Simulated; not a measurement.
# AlRh (Pm-3m): a series of runs

One crystal, AlRh, is run at these levels: LDA, PBE, PBEsol; tasks: band structure, elastic constants, phonons.

Everything below comes from runs of the program. Logs are shortened: lines on timing, memory, paths and dates and some standing lists are left out, and cuts for length are marked.

## Step 1: The crystal as given

It takes space group Pm-3m (No. 221, cubic). The conventional cell has a = 2.977 Å, b = 2.977 Å, c = 2.977 Å, α = 90.00°, β = 90.00°, γ = 90.00°. Around Rh (site symmetry m-3m) lie 8 Al at 2.58 Å. Al (site symmetry m-3m) has 8 Rh at 2.58 Å as nearest neighbours.

The cell comes from a database or a generator and needn't be the stable form of this composition.

## Step 2: Band structure, LDA

Contents of input.yaml:

```yaml
crystal:
  lattice:
    - [2.97732247, 0.0, 0.0]
    - [0.0, 2.97732247, 0.0]
    - [0.0, 0.0, 2.97732247]
  atoms:
    - { symbol: Rh, position: [0.5, 0.5, 0.5] }
    - { symbol: Al, position: [0.0, 0.0, 0.0] }
hamiltonian:
  xc: lda
  pseudopotentials: { kind: paw }
kpoints:
  mp_grid: { grid: [9, 9, 9] }
  band_path:
    path:
      - [[0.0, 0.0, 0.0], [0.0, 0.5, 0.0], [0.5, 0.5, 0.0], [0.0, 0.0, 0.0], [0.5, 0.5, 0.5], [0.0, 0.5, 0.0]]
      - [[0.5, 0.5, 0.0], [0.5, 0.5, 0.5]]
    npoints: 14
scf:
  occupations: { method: fermi_dirac, width: 0.05 }
  n_extra_bands: 6
output:
  forces: true
  stress: true
  eigenvalues: true
  fatbands: true
```

Potentials or basis: built-in PAW.

The run is started by

```bash
> dft run input.yaml --threads 2 --pin off --max-ram 5632MiB --backend cpu --events-out ev --progress --plain --runs-dir out
```

Log:

```text
Warning: RAYON_NUM_THREADS=2 ignored (pool sized by the plan → 2); use --threads N
scf.n_extra_bands = 6 over 10 filled bands (N_el = 20.0): the run solves 16 bands
Engine: dft, x86_64-unknown-linux-gnu
Pseudopotentials: kind: paw
Pseudopotential: Rh, paw, valence charge 17, recommended cutoff 420 eV (normal), Rh.paw
Pseudopotential: Al, paw, valence charge 3, recommended cutoff 420 eV (normal), Al.paw
Functional definition: SPW92
  exchange = slater_x
  correlation = pw_c
Crystal: 2 atoms, lattice volume = 26.392 Å³
Basis set: ecut = 420 eV, 485 PW (Γ)
Bands: 16, of which v1, the nominal top of the filled ones, is band 10 counted from 1 (9 counted from 0)
Symmetry: 48 space group operations
Space group: Pm-3m (ITA 221), of the structure as read, at distance tolerance 3.0e-5 Å
k-points: 35 of 729
Non-local potential: Rh, projectors of the file, l = 0: 3, l = 1: 2, l = 2: 2, l = 3: 1
Non-local potential: Al, projectors of the file, l = 0: 2, l = 1: 2, l = 2: 1
PAW form: soft (Blöchl's): semilocal exchange-correlation on the pseudo side does not see the compensation charge
PAW frozen core: Rh, regenerated for the run's functional, and the local potential with it (the file was generated under x = pbe(κ = 0.804, μ = 0.2195149727645171), c = pbe(β = 0.06672455060314922))
PAW frozen core: Al, regenerated for the run's functional, and the local potential with it (the file was generated under x = pbe(κ = 0.804, μ = 0.2195149727645171), c = pbe(β = 0.06672455060314922))
PAW one-centre angular grid: Rh, 590 points (default); XC on 64 Gauss nodes
PAW one-centre angular grid: Al, 110 points (default); XC on 64 Gauss nodes
Initial density: superposition of atomic densities (neutral atoms: chi_scale 0, normalization atom), corrected by the library's trained network
Initial wavefunctions: pseudopotential atomic-orbital guess
Functional: x = slater, c = lda
SCF iter   1: F=—  HF=-6793.746267 eV  |F-HF|=—  |Δ(HF+E_count)|=         —  Δρ=8.60e-3  dr2=1.65e-2  ethr=1.77e-3  ⟨swp⟩=5.3  Hψ=2794  notcnv=0  defer=6
preconditioner: auto → none  [insulator: Δε(μ)=0.245 eV  Ē_g=11.427 eV  σ=0.050 eV  W_gap=0.78  n_scr=6 (ndim 8)  ℏωp=25.0 eV  f_vac=0.000  D(μ)=0.26/eV (n_scr^D=0)  ε∞_Penn≈5.8]
SCF iter   2: F=—  HF=-6793.743433 eV  |F-HF|=—  |Δ(HF+E_count)|=   2.83e-3  Δρ=3.08e-3  dr2=1.17e-3  ethr=8.26e-5  ⟨swp⟩=1.8  Hψ=898  notcnv=0  defer=28
SCF iter   3: F=—  HF=-6793.743152 eV  |F-HF|=—  |Δ(HF+E_count)|=   2.81e-4  Δρ=7.47e-4  dr2=5.36e-5  ethr=5.85e-6  ⟨swp⟩=1.1  Hψ=528  notcnv=0  defer=28
SCF iter   4: F=—  HF=-6793.743140 eV  |F-HF|=—  |Δ(HF+E_count)|=   1.17e-5  Δρ=4.80e-5  dr2=2.94e-7  ethr=2.68e-7  ⟨swp⟩=2.6  Hψ=784  notcnv=0  defer=28
iter 5 did not close the SCF: its close was put off for the readings that it lacked (scf_convergence_deferred on its scf_iter line)
SCF iter   5: F=-6793.743140 eV  HF=-6793.743140 eV  |F-HF|=5.45e-9  |Δ(HF+E_count)|=   8.16e-9  Δρ=1.09e-5  dr2=9.36e-9  ethr=1.47e-9  ⟨swp⟩=2.3  Hψ=844  notcnv=0  defer=28
SCF iter   6: F=-6793.743140 eV  HF=-6793.743140 eV  |F-HF|=6.46e-11  |Δ(HF+E_count)|=   2.64e-9  Δρ=1.18e-6  dr2=1.05e-10  ethr=4.68e-11  ⟨swp⟩=5.3  Hψ=2030  notcnv=0
SCF 1 converged in 6 iterations: F = -6793.743140 eV  dr2 = 1.05e-10
NSCF: frozen V_eff on 86 k-points
SCF converged after 6 iterations
Free energy (F): -6793.743140 eV
Harris-Foulkes:  -6793.743140 eV  (|F-HF|=6.46e-11)
Internal energy: -6793.740711 eV  (E = F + TS)
E sigma→0 (E₀):  -6793.741926 eV
Entropy (-TS):   -0.002428 eV (-1.214 meV/atom)
Fermi energy:    16.744297 eV
--- Per-component energies (eV) ---
  E_band       = -149.908596
  E_kinetic    = 603.198224
  E_local      = -2177.729742  (includes V_loc(G=0)·N_el)
  E_nonlocal   = 371.354518
  E_hartree    = 821.911623
  E_xc         = -262.532715
  E_vxc        = -310.835840  (∫ρ·V_xc dr)
  E_paw        = -3908.176249  (= ΣΔE_a)
  E_vpaw       = -279.720155  (= ΣTr[D̂ρ^β])
  E_aug_tail   = 0.000762  (compensation charges beyond the density's cutoff)
  E_ewald      = -2242.445331
  E_core_change = 0.678199  (= ΣΔE_core)
  E_smearing   = -0.002428  (= −TS)
  E_closure    = -0.000000  (closes the sum)
  Σ components = -6793.743140   (vs F -6793.743140, Δ=0.00e0)
--- Forces (eV/Å), atoms counted from 1 ---
  atom   1  Rh     0.00000000    -0.00000000    -0.00000000
  atom   2  Al    -0.00000000     0.00000000    -0.00000000
  max |Σ_I F_I| component: 1.06e-29 eV/Å
--- Stress (GPa, compression-positive) ---
       -6.220280       0.000000      -0.000000
       -0.000000      -6.220280       0.000000
        0.000000       0.000000      -6.220280
  P = ⅓ Tr σ = -6.2203 GPa (-62.203 kbar)
--- Band table (eV; the first three rows and the last of 35) ---
  k-point 0: bands = ["-61.8773", "-29.8096", "-29.8096", "-29.8096", "5.9735", "11.8274", "11.8274", "15.1091", "15.1091", "15.1091", "21.8131", "21.8131", "21.8131", "26.4058", "26.4058", "30.4431"]
  k-point 1: bands = ["-61.8761", "-29.8273", "-29.8082", "-29.8082", "6.2068", "11.8995", "11.9045", "14.8828", "14.8828", "15.1333", "20.6524", "22.2283", "22.2283", "26.0143", "27.2577", "31.2320"]
  k-point 2: bands = ["-61.8730", "-29.8719", "-29.8046", "-29.8046", "6.8835", "11.9931", "12.0908", "14.3854", "14.3854", "15.1953", "18.8047", "23.2944", "23.2944", "25.1016", "28.2000", "32.5804"]
  k-point 34: bands = ["-61.8475", "-29.9233", "-29.9230", "-29.9230", "10.8290", "11.0341", "11.0341", "16.0225", "16.0225", "18.4599", "18.8737", "19.8517", "19.8517", "23.8061", "23.8061", "24.2005"]
```

Wall time 0.82 s (2 threads of Intel Xeon Platinum 8375C at 2.90GHz (Ice Lake), shared host); peak memory 0.33 GiB.

What came out:

```
Free energy            : -6793.7431 eV
Pressure               : -6.2 GPa
Band gap on the k mesh : none (metal or under the smearing width)
```

Levels at the corners of the path, in eV from the Fermi level:
```tsv
point	band 6	band 7	band 8	band 9	band 10	band 11	band 12	band 13	band 14	band 15
Γ	-4.92	-4.92	-1.64	-1.64	-1.64	5.07	5.07	5.07	9.66	9.66
X	-6.58	-4.23	-3.15	-3.15	-1.42	0.34	6.76	9.94	9.94	11.40
M	-4.46	-2.79	-2.79	-2.45	-2.45	-0.48	3.48	4.45	9.79	13.72
Γ	-4.92	-4.92	-1.64	-1.64	-1.64	5.07	5.07	5.07	9.66	9.66
R	-5.82	-5.82	-0.40	-0.40	1.74	2.91	2.91	2.91	6.82	6.82
X	-6.58	-4.23	-3.15	-3.15	-1.42	0.34	6.76	9.94	9.94	11.40
M	-4.46	-2.79	-2.79	-2.45	-2.45	-0.48	3.48	4.45	9.79	13.72
R	-5.82	-5.82	-0.40	-0.40	1.74	2.91	2.91	2.91	6.82	6.82
```

Caveat: the PAW data sets come from PBE, with cores solved anew for the run's functional, which leaves a small shift of forces and pressure.

## Step 3: Elastic constants, PBE

Contents of input.yaml:

```yaml
crystal:
  lattice:
    - [2.97732247, 0.0, 0.0]
    - [0.0, 2.97732247, 0.0]
    - [0.0, 0.0, 2.97732247]
  atoms:
    - { symbol: Rh, position: [0.5, 0.5, 0.5] }
    - { symbol: Al, position: [0.0, 0.0, 0.0] }
hamiltonian:
  xc: pbe
  pseudopotentials: { kind: paw }
kpoints:
  mp_grid: { grid: [7, 7, 7] }
scf:
  occupations: { method: fermi_dirac, width: 0.05 }
output:
  forces: true
  stress: true
elastic:
  mode: relaxed_ion
  stencil: two_point
```

Potentials or basis: built-in PAW.

The run is started by

```bash
> dft run input.yaml --threads 2 --pin off --max-ram 5632MiB --backend cpu --events-out ev --progress --plain --runs-dir out
```

Log:

```text
Warning: RAYON_NUM_THREADS=2 ignored (pool sized by the plan → 2); use --threads N
Engine: dft, x86_64-unknown-linux-gnu
Pseudopotentials: kind: paw
Pseudopotential: Rh, paw, valence charge 17, recommended cutoff 420 eV (normal), Rh.paw
Pseudopotential: Al, paw, valence charge 3, recommended cutoff 420 eV (normal), Al.paw
Functional definition: PBE
  parameter kappa = 0.804
  parameter beta = 0.06672455060314922
  exchange = pbe_x(kappa = kappa, mu = beta*pi^2/3)
  correlation = pbe_c(beta = beta)
Crystal: 2 atoms, lattice volume = 26.392 Å³
Basis set: ecut = 420 eV, 485 PW (Γ), exchange–correlation on 40×40×40 points (8 copies of the dense FFT grid, shifted against one another)
Bands: 14, of which v1, the nominal top of the filled ones, is band 10 counted from 1 (9 counted from 0)
Symmetry: 48 space group operations
Space group: Pm-3m (ITA 221), of the structure as read, at distance tolerance 3.0e-5 Å
k-points: 20 of 343
Non-local potential: Rh, projectors of the file, l = 0: 3, l = 1: 2, l = 2: 2, l = 3: 1
Non-local potential: Al, projectors of the file, l = 0: 2, l = 1: 2, l = 2: 1
PAW form: soft (Blöchl's): semilocal exchange-correlation on the pseudo side does not see the compensation charge
PAW one-centre angular grid: Rh, 590 points (default); XC on 64 Gauss nodes
PAW one-centre angular grid: Al, 110 points (default); XC on 64 Gauss nodes
Initial density: superposition of atomic densities (neutral atoms: chi_scale 0, normalization atom), corrected by the library's trained network
Initial wavefunctions: pseudopotential atomic-orbital guess
Functional: x = pbe(κ = 0.804, μ = 0.2195149727645171), c = pbe(β = 0.06672455060314922)
SCF iter   1: F=—  HF=-6942.533577 eV  |F-HF|=—  |Δ(HF+E_count)|=         —  Δρ=2.93e-3  dr2=1.55e-3  ethr=1.77e-3  ⟨swp⟩=4.9  Hψ=1394  notcnv=0
preconditioner: auto → none  [insulator: Δε(μ)=0.369 eV  Ē_g=9.349 eV  σ=0.050 eV  W_gap=0.86  n_scr=6 (ndim 8)  ℏωp=25.0 eV  f_vac=0.000  D(μ)=0.43/eV (n_scr^D=0)  ε∞_Penn≈8.2]
SCF iter   2: F=—  HF=-6942.534034 eV  |F-HF|=—  |Δ(HF+E_count)|=   4.57e-4  Δρ=1.02e-3  dr2=9.74e-5  ethr=7.76e-6  ⟨swp⟩=2.1  Hψ=562  notcnv=0
SCF iter   3: F=—  HF=-6942.534005 eV  |F-HF|=—  |Δ(HF+E_count)|=   2.87e-5  Δρ=2.88e-4  dr2=5.84e-6  ethr=4.87e-7  ⟨swp⟩=1.7  Hψ=354  notcnv=0
SCF iter   4: F=—  HF=-6942.534009 eV  |F-HF|=—  |Δ(HF+E_count)|=   4.00e-6  Δρ=2.13e-5  dr2=2.52e-8  ethr=2.92e-8  ⟨swp⟩=2.1  Hψ=469  notcnv=0
SCF iter   5: F=—  HF=-6942.534013 eV  |F-HF|=—  |Δ(HF+E_count)|=   3.98e-6  Δρ=2.23e-6  dr2=4.30e-10  ethr=1.26e-10  ⟨swp⟩=2.0  Hψ=415  notcnv=0
[... 67 lines left out ...]
  E_paw        = -4055.178740  (= ΣΔE_a)
  E_vpaw       = -276.210602  (= ΣTr[D̂ρ^β])
  E_aug_tail   = 0.000872  (compensation charges beyond the density's cutoff)
  E_ewald      = -2242.445331
  E_smearing   = -0.003884  (= −TS)
  E_closure    = -0.000000  (closes the sum)
  Σ components = -6942.534013   (vs F -6942.534013, Δ=0.00e0)
--- Forces (eV/Å), atoms counted from 1 ---
  atom   1  Rh     0.00000000     0.00000000     0.00000000
  atom   2  Al    -0.00000000     0.00000000    -0.00000000
  max |Σ_I F_I| component: 4.33e-29 eV/Å
--- Stress (GPa, compression-positive) ---
        4.773725      -0.000000       0.000000
       -0.000000       4.773725       0.000000
        0.000000       0.000000       4.773725
  P = ⅓ Tr σ = 4.7737 GPa (47.737 kbar)
--- Band table (eV; the first three rows and the last of 20) ---
  k-point 0: bands = ["-61.7533", "-29.6205", "-29.6205", "-29.6205", "6.2731", "12.1391", "12.1391", "15.3898", "15.3898", "15.3898", "22.1735", "22.1735", "22.1735", "26.6371"]
  k-point 1: bands = ["-61.7514", "-29.6486", "-29.6182", "-29.6182", "6.6565", "12.2515", "12.2573", "15.0380", "15.0380", "15.4282", "20.4522", "22.8400", "22.8400", "26.0197"]
  k-point 2: bands = ["-61.7470", "-29.7114", "-29.6130", "-29.6130", "7.7444", "12.1928", "12.5423", "14.3836", "14.3836", "15.5161", "18.3007", "24.4416", "24.4416", "24.7743"]
  k-point 19: bands = ["-61.7243", "-29.7309", "-29.7304", "-29.7304", "11.0510", "11.3827", "11.3827", "16.1524", "16.1524", "18.2781", "19.4443", "20.2626", "20.2626", "24.2274"]
--- Elastic constants: 2 strain directions × 2 members + reference (group order 48) ---
  dense FFT box of the reference and of every strained cell: 20×20×20
  strains applied: 11, 23; error gains: componentwise 1.00 (the most a stress slope's error grows in a printed constant), spectral 1.73 (1 for all six strains in a standard setting)
  C = ∂σ_k/∂η_j (tension-positive GPa; Voigt order 11 22 33 23 13 12):
       380.281    135.511    135.511     -0.000     -0.000     -0.000
       135.511    380.281    135.511     -0.000     -0.000     -0.000
       135.511    135.511    380.281     -0.000     -0.000     -0.000
        -0.000     -0.000     -0.000    107.402      0.000      0.000
         0.000      0.000     -0.000     -0.000    107.402     -0.000
         0.000     -0.000      0.000      0.000      0.000    107.402
  reference stress σ⁰ (GPa):     -4.774     -4.774     -4.774     -0.000     -0.000      0.000
  C* (energy form; C + prestress term) asymmetry max|C*_kj − C*_jk| = 2.842e-14 GPa — a small one proves nothing (zero by symmetry where the batch's group is 432, −43m or m−3m); a large one is finite-difference/SCF noise where every solve meets its electron count
  moduli (Voigt/Reuss/Hill, GPa): K = 217.10/217.10/217.10   G = 113.39/112.93/113.16   E = 289.24   ν = 0.278
  mechanically stable: yes (min eigenvalue of sym C = 107.40 GPa)
  strain η (Voigt 11):  stress-route row diagonal C_11 = 380.28 GPa, energy-path curvature d²(F+E_count+ΔE)/dδ²/Ω₀ = 379.86 GPa
         δ    σ_11 (GPa)             F (eV)   n_scf  n_hpsi   n_pw
    -2.000e-3      -5.5397       -6942.5323278       7    9819    526   relax 0 steps, max|allowed force component| 1.89e-29 eV/Å
     2.000e-3      -4.0186       -6942.5354650       7    9088    526   relax 0 steps, max|allowed force component| 1.89e-29 eV/Å
  strain η (Voigt 23):  stress-route row diagonal C_44 = 107.40 GPa, energy-path curvature d²(F+E_count+ΔE)/dδ²/Ω₀ = 109.37 GPa
         δ    σ_23 (GPa)             F (eV)   n_scf  n_hpsi   n_pw
    -2.000e-3      -0.2148       -6942.5339880       7   15492    526   relax 0 steps, max|allowed force component| 1.27e-29 eV/Å
     2.000e-3       0.2148       -6942.5339880       7   14191    526   relax 0 steps, max|allowed force component| 9.86e-32 eV/Å
```

elastic.tsv:

```text
# convention: tension-positive GPa; Voigt order 11 22 33 23 13 12; engineering shear strains; stresses and constants hold the Pulay correction, whose part of sigma0, of c and of each member's stress the lines and columns named pulay_correction_..._gpa give (of c_energy it is that of c and, on the columns of strains 1 to 3, that of sigma0; of a layer's constants it is that of c in the plane, times a tenth of its plane spacing in ang); where a line pulay_correction_withheld stands none holds it
[... 15 lines left out ...]
6	1.0388008476e-29	-3.0531138098e-29	7.0064923216e-45	6.6191351089e-31	4.0793569639e-63	1.0740160760e2	6.4851113125e-16	6.4851113125e-16	6.4851113125e-16	6.6191351089e-31	4.0793569639e-63	1.0740160760e2	-7.5433073959e-33	2.3802204042e-34	-2.9934964753e-49	3.8297791668e-34	2.3602836409e-66	3.0891719803e-2
```

It took 2.3 s on 2 threads of Intel Xeon Platinum 8375C at 2.90GHz (Ice Lake), shared host; peak memory 0.37 GiB.

What came out:

```yaml
Free_energy: -6942.5340 eV
Pressure: 4.8 GPa
Band_gap_on_the_k_mesh: none (metal or under the smearing width)
Elastic_constants_C11_C12_C44: 380, 136, 107 GPa
Voigt_bulk_modulus: 217 GPa
```

Elastic tensor in Voigt notation (GPa, in the Cartesian axes of the cell as first typed):
```
380 136 136   0   0   0
136 380 136   0   0   0
136 136 380   0   0   0
  0   0   0 107   0   0
  0   0   0   0 107   0
  0   0   0   0   0 107
```

Caveat: the cell is more than 3 GPa from zero pressure, which shifts response properties; elastic constants of metals need much finer meshes, so these are rough.

[end of part 1 of 2]
